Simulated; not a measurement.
# AlP (F-43m): cell relaxations under several functionals from a Python script

Aim: cell relaxations under several functionals, for AlP (F-43m), run from a script.

The COD entry's cell or inner coordinates are ideal or old and differ from later refinements, so a difference from it is no clean test against experiment.

Program: an electronic-structure code through its Python package. The levels of theory stand in the script. These are calculated values, not measurements.

## Step 1: Starting point

It takes space group F-43m (No. 216, cubic). The conventional cell has a = 5.451 Å, b = 5.451 Å, c = 5.451 Å, α = 90.00°, β = 90.00°, γ = 90.00°. Al (site symmetry -43m) has 4 P at 2.36 Å as nearest neighbours. P (site symmetry -43m) has 4 Al at 2.36 Å as nearest neighbours.

The script reads alp.cif:

```cif
data_AlP
_cell_length_a 3.854439
_cell_length_b 3.854439
_cell_length_c 3.854439
_cell_angle_alpha 60.00000
_cell_angle_beta 60.00000
_cell_angle_gamma 60.00000
_symmetry_space_group_name_H-M 'P 1'
_symmetry_Int_Tables_number 1
loop_
_symmetry_equiv_pos_as_xyz
'x, y, z'
loop_
_atom_site_label
_atom_site_type_symbol
_atom_site_fract_x
_atom_site_fract_y
_atom_site_fract_z
Al1 Al    0.000000    0.000000    0.000000
P2 P    0.250000    0.250000    0.250000
```

## Step 2: The script

The input, run_lattice.py:

```python
'''Relaxed cell of AlP under several functionals.'''

from dataclasses import dataclass

import dft
from ase.io import read
import numpy as np


@dataclass(frozen=True)
class RunConfig:
    ecut: int = 420
    occupations: str = 'fixed'
    n_empty: int = 4
    fmax: float = 0.01


settings = RunConfig()

def edges_and_angles(cell):
    cell = np.asarray(cell)
    a, b, c = np.linalg.norm(cell, axis=1)
    cosines = cell[1] @ cell[2] / (b * c), cell[0] @ cell[2] / (a * c), cell[0] @ cell[1] / (a * b)
    return (a, b, c, *np.degrees(np.arccos(cosines)))

atoms = read('alp.cif')
cell = dft.Crystal.from_ase(atoms)

job = cell.calculation()
job = job.basis(settings.ecut)
job = job.kpoints(7).occupations(settings.occupations)
job = job.scf(extra_bands=settings.n_empty, algorithm='density_mixing')
job = job.relax(cell=True, force_tolerance=settings.fmax, max_displacement=0.1)

levels = [('r2scan', 'none'), ('rpbe', 'none'), ('r2scan', 'rvv10')]
print('level            a       b       c    alpha   beta  gamma  V/atom  steps')
for name, dispersion in levels:
    seen = []
    run = job.functional(name, dispersion=dispersion).session().plan()
    outcome = run.execute(on_event=lambda e: seen.append(e) if e['event'] == 'relax_step' else None)
    cell = outcome.lattice.cell_ang
    label = name if dispersion == 'none' else f'{name}+{dispersion}'
    print('{:13s} {:7.4f} {:7.4f} {:7.4f} {:6.2f} {:6.2f} {:6.2f}'.format(label, *edges_and_angles(cell)), f'{abs(np.linalg.det(cell)) / len(outcome.lattice.sites):7.3f} {len(seen):5d}')
```

## Step 3: Running it

On the command line:

```
> python run_lattice.py
```

Standard output:

```text
level            a       b       c    alpha   beta  gamma  V/atom  steps
DeckWarning: basis.ecutwfc = 420 eV is below the records' recommended 500 eV, and the density's cutoff is lower with it unless basis.ecutrho_ratio is high enough to keep the records' density cutoff: compare with a run at a higher cutoff
r2scan         3.8740  3.8740  3.8740  60.00  60.00  60.00  20.555     4
rpbe           3.9197  3.9197  3.9197  60.00  60.00  60.00  21.291     5
r2scan+rvv10   3.8674  3.8674  3.8674  60.00  60.00  60.00  20.450     4
```

(Warnings from the package without file and line.)

It took 23 s on 1 thread of Arm Neoverse V2, shared host; peak memory 0.54 GiB.

## Step 4: The runs side by side

From the records of these 3 runs:

```tsv
run	functional	dispersion	energy (eV/atom)	final volume (Å³/atom)	pressure (GPa)	gap on the mesh (eV)	SCF cycles in all	CPU time (s)
1	r2scan	none	-650.5320	20.56	0.01	2.06	17	6.2
2	rpbe	none	-650.3249	21.29	0.02	1.87	23	3.6
3	r2scan	rvv10	-650.0570	20.45	0.01	2.00	17	11
```

Totals hang on method, basis and potentials, so only like runs compare.

## Step 5: The relaxation of run 1, step by step

The steps of the relaxation:

```
step  E - E(step 1) (eV/cell)  largest force component (eV/Å)  pressure (GPa)  volume (Å³)
   1                   0.0000                          0.0000            1.43        40.49
   2                  -0.0025                          0.0000            0.31        40.98
   3                  -0.0026                          0.0000            0.01        41.11
   4                  -0.0028                          0.0000            0.01        41.11
```

Step 1 is the start. Step 4 repeats the geometry before it on a plane-wave basis chosen anew for that cell, so its energy need not be comparable with the rows above. The cutoff lies under the recommended one, as the log warns, so the cell and pressures carry a basis error.

Lengths and angles in the start's conventional setting:

|  | before | after | change |
| --- | --- | --- | --- |
| a (Å) | 5.451 | 5.479 | +0.5 % |
| b (Å) | 5.451 | 5.479 | +0.5 % |
| c (Å) | 5.451 | 5.479 | +0.5 % |
| volume (Å³/atom) | 20.25 | 20.56 | +1.5 % |
| shortest distance (Å) | 2.360 | 2.372 | +0.5 % |
| space group (0.01 Å) | F-43m | F-43m | same |

The run keeps the 24 symmetry operations of the start, so it could not have lowered the symmetry.

## Step 6: How the relaxation of run 3 went

The steps of the relaxation:

| step | E - E(step 1) (eV/cell) | largest force component (eV/Å) | pressure (GPa) | volume (Å³) |
| --- | --- | --- | --- | --- |
| 1 | 0.0000 | 0.0000 | 0.95 | 40.49 |
| 2 | -0.0011 | 0.0000 | 0.20 | 40.81 |
| 3 | -0.0011 | 0.0000 | 0.00 | 40.90 |
| 4 | -0.0012 | 0.0000 | 0.01 | 40.90 |

Step 1 is the start. Step 4 repeats the geometry before it on a plane-wave basis chosen anew for that cell, so its energy need not be comparable with the rows above. The cutoff lies under the recommended one, as the log warns, so the cell and pressures carry a basis error.

Lengths and angles in the start's conventional setting:

|  | before | after | change |
| --- | --- | --- | --- |
| a (Å) | 5.451 | 5.469 | +0.3 % |
| b (Å) | 5.451 | 5.469 | +0.3 % |
| c (Å) | 5.451 | 5.469 | +0.3 % |
| volume (Å³/atom) | 20.25 | 20.45 | +1.0 % |
| shortest distance (Å) | 2.360 | 2.368 | +0.3 % |
| space group (0.01 Å) | F-43m | F-43m | same |

Forces and stress were held to the start's 24 operations: a distortion of lower symmetry was not tested.

## Step 7: Results

| quantity | value |
| --- | --- |
| runs compared | 3 |
| AlP (run 1): relaxed volume, space group | 20.56 Å³/atom, F-43m |
| AlP (run 2): relaxed volume, space group | 21.29 Å³/atom, F-43m |
| AlP (run 3): relaxed volume, space group | 20.45 Å³/atom, F-43m |

In words: Runs 1, 3: each has a cutoff under the recommended one, so what rests on them isn't a property of the system. From smallest to largest: r2SCAN+RVV10 (20.45 Å³ an atom, +1.0 % against the start), r2SCAN (20.56 Å³ an atom, +1.5 % against the start) and RPBE (21.29 Å³ an atom, +5.2 % against the start). The spread is 4.1 % in volume. Reading the output:
- The cutoff lies under the one recommended for these potentials in some of the runs.
- Forces vanish by symmetry, so the ions can't move, and the end may be a saddle.
- Edges and angles that the script prints are those of the cell as typed, here a primitive one.
- Of the deposited cell: the entry's cell lengths or inner coordinates differ somewhat from later room-temperature determinations.
